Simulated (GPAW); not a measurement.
# TiCo2 (Fd-3m) in GPAW: further runs, part 2 of 2

GPAW 26.7.0.

## 3. Relaxation of cell and atoms, PBEsol, collinear spin, ferromagnetic start, target pressure 10 GPa, at which the enthalpy is minimised

The input, run.py:

```python
from ase import Atoms
from ase.filters import FrechetCellFilter
from ase.io import write
from ase.optimize import BFGS
from ase.units import GPa
from gpaw import GPAW, PW, setup_paths

setup_paths.insert(0, '.')

atoms = Atoms(['Co', 'Co', 'Co', 'Co', 'Ti', 'Ti'],
              cell=[[0.0, 3.352, 3.352],
                    [3.352, 0.0, 3.352],
                    [3.352, 3.352, 0.0]],
              scaled_positions=[[0.125, 0.625, 0.125],
                                [0.125, 0.125, 0.625],
                                [0.625, 0.125, 0.125],
                                [0.125, 0.125, 0.125],
                                [0.75, 0.75, 0.75],
                                [0.5, 0.5, 0.5]],
              pbc=True)
atoms.set_initial_magnetic_moments([2.0, 2.0, 2.0, 2.0, 1.0, 1.0])

calc = GPAW(mode=PW(600),
            xc='PBEsol',
            kpts={'size': (5, 5, 5), 'gamma': True},
            occupations={'name': 'fermi-dirac', 'width': 0.05},
            nbands=57,
            convergence={'density': 1e-05, 'forces': 0.0001},
            maxiter=150,
            txt='gpaw.txt')
atoms.calc = calc
opt = BFGS(FrechetCellFilter(atoms, scalar_pressure=10 * GPa), trajectory='relax.traj', logfile='-')
done = opt.run(fmax=0.02, steps=60)
calc.write('gs.gpw')
write('result.traj', atoms)
print('Converged:', done)
print('Cell:', atoms.cell.cellpar().round(4))
print('Volume:', round(atoms.get_volume(), 4))
print(atoms.get_scaled_positions().round(5))
```

Potentials or basis: PAW data sets generated in the run's folder for this functional, pw.

Command:

```console
> gpaw-setup -f PBEsol Co Ti
> OMP_NUM_THREADS=1 python run.py
```

gpaw.txt:

```text
__  _  _
 | _ |_)|_||  |
 |__||  | ||/\| - 26.7.0

Input parameters:
  mode=PW(ecut=600.0),
  convergence={'density': 1e-05, 'forces': 0.0001},
  kpts=MonkhorstPack(size=(5, 5, 5), gamma=True),
  maxiter=150,
  nbands=57,
  occupations=Occupations(name='fermi-dirac', width=0.05),
  xc=XC(name='PBEsol')

Diagonalizing LCAO Hamiltonian
Converting LCAO to pw mode

                    Ti

               Ti
        Co
           Co
            Co
       Co

Atoms  # Å, Bohr magnetons
|   | symbol |        x |        y |        z |    initial magnetic moments |
|---|--------|----------|----------|----------|-----------------------------|
| 0 |     Co | 2.514000 | 0.838000 | 2.514000 | ( 0.0000,  0.0000,  2.0000) |
| 1 |     Co | 2.514000 | 2.514000 | 0.838000 | ( 0.0000,  0.0000,  2.0000) |
| 2 |     Co | 0.838000 | 2.514000 | 2.514000 | ( 0.0000,  0.0000,  2.0000) |
| 3 |     Co | 0.838000 | 0.838000 | 0.838000 | ( 0.0000,  0.0000,  2.0000) |
| 4 |     Ti | 5.028000 | 5.028000 | 5.028000 | ( 0.0000,  0.0000,  1.0000) |
| 5 |     Ti | 3.352000 | 3.352000 | 3.352000 | ( 0.0000,  0.0000,  1.0000) |

Unit cell  # Å
| periodic |        x |        y |        z |  lengths |    angles |
|----------|----------|----------|----------|----------|-----------|
|      yes | 0.000000 | 3.352000 | 3.352000 | 4.740444 | 60.000000 |
|      yes | 3.352000 | 0.000000 | 3.352000 | 4.740444 | 60.000000 |
|      yes | 3.352000 | 3.352000 | 0.000000 | 4.740444 | 60.000000 |

Number of symmetries: 24
Symmetry operations  # r_c * U_cc + t_c -> r_c
|    | kind |            matrix            |
|----|------|------------------------------|
|  0 |  E   |  1, 0, 0,  0, 1, 0,  0, 0, 1 |
|  1 |  σ   |  1, 0, 0,  0, 0, 1,  0, 1, 0 |
|  2 |  σ   |  1, 0,-1,  0, 1,-1,  0, 0,-1 |
|  3 |  C3  |  1, 0,-1,  0, 0,-1,  0, 1,-1 |
|  4 |  C3  |  1,-1, 0,  0,-1, 1,  0,-1, 0 |
|  5 |  σ   |  1,-1, 0,  0,-1, 0,  0,-1, 1 |
|  6 |  σ   |  0, 1, 0,  1, 0, 0,  0, 0, 1 |
|  7 |  C3  |  0, 1, 0,  0, 0, 1,  1, 0, 0 |
|  8 |  C2  |  0, 1,-1,  1, 0,-1,  0, 0,-1 |
|  9 |  S4  |  0, 1,-1,  0, 0,-1,  1, 0,-1 |
| 10 |  C3  |  0, 0, 1,  1, 0, 0,  0, 1, 0 |
| 11 |  σ   |  0, 0, 1,  0, 1, 0,  1, 0, 0 |
| 12 |  S4  |  0, 0,-1,  1, 0,-1,  0, 1,-1 |
| 13 |  C3  |  0, 0,-1,  0, 1,-1,  1, 0,-1 |
| 14 |  S4  |  0,-1, 1,  1,-1, 0,  0,-1, 0 |
| 15 |  C2  |  0,-1, 1,  0,-1, 0,  1,-1, 0 |
| 16 |  C3  |  0,-1, 0,  1,-1, 0,  0,-1, 1 |
| 17 |  S4  |  0,-1, 0,  0,-1, 1,  1,-1, 0 |
| 18 |  S4  | -1, 1, 0, -1, 0, 1, -1, 0, 0 |
| 19 |  C3  | -1, 1, 0, -1, 0, 0, -1, 0, 1 |
| 20 |  C3  | -1, 0, 1, -1, 1, 0, -1, 0, 0 |
| 21 |  S4  | -1, 0, 1, -1, 0, 0, -1, 1, 0 |
| 22 |  σ   | -1, 0, 0, -1, 1, 0, -1, 0, 1 |
| 23 |  C2  | -1, 0, 0, -1, 0, 1, -1, 1, 0 |
[... 233 lines left out ...]
                    Ti

               Ti
        Co
           Co
            Co
       Co

Atoms  # Å, Bohr magnetons
|   | symbol |        x |        y |        z |    initial magnetic moments |
|---|--------|----------|----------|----------|-----------------------------|
| 0 |     Co | 2.504029 | 0.834677 | 2.504029 | ( 0.0000,  0.0000,  0.7896) |
| 1 |     Co | 2.504029 | 2.504029 | 0.834677 | ( 0.0000,  0.0000,  0.7896) |
| 2 |     Co | 0.834677 | 2.504029 | 2.504029 | ( 0.0000,  0.0000,  0.7896) |
| 3 |     Co | 0.834677 | 0.834677 | 0.834677 | ( 0.0000,  0.0000,  0.7896) |
| 4 |     Ti | 5.008059 | 5.008059 | 5.008059 | ( 0.0000,  0.0000, -0.2533) |
| 5 |     Ti | 3.338706 | 3.338706 | 3.338706 | ( 0.0000,  0.0000, -0.2533) |

Unit cell  # Å
| periodic |         x |         y |         z |  lengths |    angles |
|----------|-----------|-----------|-----------|----------|-----------|
|      yes | -0.000000 |  3.338706 |  3.338706 | 4.721644 | 60.000000 |
|      yes |  3.338706 | -0.000000 |  3.338706 | 4.721644 | 60.000000 |
|      yes |  3.338706 |  3.338706 | -0.000000 | 4.721644 | 60.000000 |

Number of symmetries: 24
Symmetry operations  # r_c * U_cc + t_c -> r_c
|    | kind |            matrix            |
|----|------|------------------------------|
|  0 |  E   |  1, 0, 0,  0, 1, 0,  0, 0, 1 |
|  1 |  σ   |  1, 0, 0,  0, 0, 1,  0, 1, 0 |
|  2 |  σ   |  1, 0,-1,  0, 1,-1,  0, 0,-1 |
|  3 |  C3  |  1, 0,-1,  0, 0,-1,  0, 1,-1 |
|  4 |  C3  |  1,-1, 0,  0,-1, 1,  0,-1, 0 |
|  5 |  σ   |  1,-1, 0,  0,-1, 0,  0,-1, 1 |
|  6 |  σ   |  0, 1, 0,  1, 0, 0,  0, 0, 1 |
|  7 |  C3  |  0, 1, 0,  0, 0, 1,  1, 0, 0 |
|  8 |  C2  |  0, 1,-1,  1, 0,-1,  0, 0,-1 |
|  9 |  S4  |  0, 1,-1,  0, 0,-1,  1, 0,-1 |
| 10 |  C3  |  0, 0, 1,  1, 0, 0,  0, 1, 0 |
| 11 |  σ   |  0, 0, 1,  0, 1, 0,  1, 0, 0 |
| 12 |  S4  |  0, 0,-1,  1, 0,-1,  0, 1,-1 |
| 13 |  C3  |  0, 0,-1,  0, 1,-1,  1, 0,-1 |
| 14 |  S4  |  0,-1, 1,  1,-1, 0,  0,-1, 0 |
| 15 |  C2  |  0,-1, 1,  0,-1, 0,  1,-1, 0 |
| 16 |  C3  |  0,-1, 0,  1,-1, 0,  0,-1, 1 |
| 17 |  S4  |  0,-1, 0,  0,-1, 1,  1,-1, 0 |
| 18 |  S4  | -1, 1, 0, -1, 0, 1, -1, 0, 0 |
| 19 |  C3  | -1, 1, 0, -1, 0, 0, -1, 0, 1 |
| 20 |  C3  | -1, 0, 1, -1, 1, 0, -1, 0, 0 |
| 21 |  S4  | -1, 0, 1, -1, 0, 0, -1, 1, 0 |
| 22 |  σ   | -1, 0, 0, -1, 1, 0, -1, 0, 1 |
| 23 |  C2  | -1, 0, 0, -1, 0, 1, -1, 1, 0 |
[... 185 lines left out ...]
Fermi level: 10.145
Eigenvalues  # (at kpt = [0.000, 0.000, 0.000])
| band index |      eig [eV] | occ [0-1] |      eig [eV] | occ [0-1] |
|------------|---------------|-----------|---------------|-----------|
|          0 |       -46.602 |     1.000 |       -46.856 |     1.000 |
|        ... |               |           |               |           |
|         23 |         9.087 |     1.000 |         9.621 |     1.000 |
|         24 |         9.087 |     1.000 |         9.621 |     1.000 |
|         25 |         9.127 |     1.000 |         9.621 |     1.000 |
|         26 |         9.127 |     1.000 |         9.884 |     0.995 |
|         27 |         9.127 |     1.000 |         9.884 |     0.995 |
|         28 |         9.485 |     1.000 |         9.967 |     0.972 |
[... 8 lines left out ...]
|         37 |        11.344 |     0.000 |        11.409 |     0.000 |
|         38 |        12.768 |     0.000 |        12.649 |     0.000 |
|        ... |               |           |               |           |
|         56 |        29.906 |     0.000 |        29.890 |     0.000 |

No gap
No difference between direct/indirect transitions

Stress tensor  # eV/Ang^3
|        x |         y |         z |
|----------|-----------|-----------|
| 0.058165 |  0.000000 |  0.000000 |
| 0.000000 |  0.058165 | -0.000000 |
| 0.000000 | -0.000000 |  0.058165 |

Forces  # eV/Ang
|        x |        y |        z |
|----------|----------|----------|
|  0.00001 | -0.00001 |  0.00001 |  # Co   0
|  0.00001 |  0.00001 | -0.00001 |  # Co   1
| -0.00001 |  0.00001 |  0.00001 |  # Co   2
| -0.00001 | -0.00001 | -0.00001 |  # Co   3
|  0.00000 |  0.00000 |  0.00000 |  # Ti   4
| -0.00000 | -0.00000 | -0.00000 |  # Ti   5

Interpolating wave functions to new cell

                    Ti

               Ti
        Co
           Co
            Co
       Co

Atoms  # Å, Bohr magnetons
|   | symbol |        x |        y |        z |    initial magnetic moments |
|---|--------|----------|----------|----------|-----------------------------|
| 0 |     Co | 2.421939 | 0.807312 | 2.421939 | ( 0.0000,  0.0000,  0.7513) |
| 1 |     Co | 2.421939 | 2.421939 | 0.807312 | ( 0.0000,  0.0000,  0.7513) |
| 2 |     Co | 0.807312 | 2.421939 | 2.421939 | ( 0.0000,  0.0000,  0.7513) |
| 3 |     Co | 0.807312 | 0.807312 | 0.807312 | ( 0.0000,  0.0000,  0.7513) |
| 4 |     Ti | 4.843876 | 4.843876 | 4.843876 | ( 0.0000,  0.0000, -0.2356) |
| 5 |     Ti | 3.229250 | 3.229250 | 3.229250 | ( 0.0000,  0.0000, -0.2356) |
[... 807 lines left out ...]
No gap
No difference between direct/indirect transitions

Stress tensor  # eV/Ang^3
|         x |         y |         z |
|-----------|-----------|-----------|
| -0.062374 |  0.000000 | -0.000000 |
|  0.000000 | -0.062374 | -0.000000 |
| -0.000000 | -0.000000 | -0.062374 |

Forces  # eV/Ang
|        x |        y |        z |
|----------|----------|----------|
| -0.00002 |  0.00002 | -0.00002 |  # Co   0
| -0.00002 | -0.00002 |  0.00002 |  # Co   1
|  0.00002 | -0.00002 | -0.00002 |  # Co   2
|  0.00002 |  0.00002 |  0.00002 |  # Co   3
|  0.00000 |  0.00000 |  0.00000 |  # Ti   4
| -0.00000 | -0.00000 | -0.00000 |  # Ti   5

# Writing to gs.gpw (mode='')
```

Wall time 8.2 min (1 thread of Arm Neoverse V2, shared host); peak memory 0.3 GiB.

Results:

```
Free energy                                            : -52.2147 eV
Relaxed volume                                         : 11.29 Å³/atom
Relaxed cell                                           : a = 4.576 Å, b = 4.576 Å, c = 4.576 Å, α = 60.00°, β = 60.00°, γ = 60.00°
Space group after relaxing (to 0.05 Å)                 : Fd-3m (No. 227)
Energy change on relaxing (the enthalpy is what falls) : -10.9 meV/atom
Ionic steps                                            : 5
Pressure after relaxing                                : 10.0 GPa
Band gap on the k mesh                                 : none (metal or under the smearing width)
Net moment                                             : 0.00 μB per cell
```

Step by step:
```csv
step,energy change (eV),largest force (eV/Å),pressure (GPa),volume (Å³)
1,0.0000,0.0000,-11.30,75.33
2,-0.0509,0.0000,-9.32,74.43
3,-0.0344,0.0001,11.68,67.35
4,-0.0721,0.0000,9.65,67.84
5,-0.0657,0.0000,9.99,67.76
```

Final structure:
```
Co Ti
1.0
     0.00000    3.23572    3.23572
     3.23572    0.00000    3.23572
     3.23572    3.23572    0.00000
Co Ti
4 2
Direct
  0.12500 0.62500 0.12500
  0.12500 0.12500 0.62500
  0.62500 0.12500 0.12500
  0.12500 0.12500 0.12500
  0.75000 0.75000 0.75000
  0.50000 0.50000 0.50000
```

Levels at points of the mesh, in eV from the Fermi level:
Spin up:
```
           k point  band 28  band 29  band 30  band 31  band 32  band 33
(0.00, 0.00, 0.00)    -0.68    -0.59    -0.59    -0.59     0.92     0.92
```
Spin down:
```
           k point  band 28  band 29  band 30  band 31  band 32  band 33
(0.00, 0.00, 0.00)    -0.68    -0.59    -0.59    -0.59     0.92     0.92
```

Caveat: each step starts from the last one's moments, so a moment once lost doesn't come back; the starting moments collapsed, and a magnetic state may lie lower; the real-space grid changes only in steps as the cell moves.
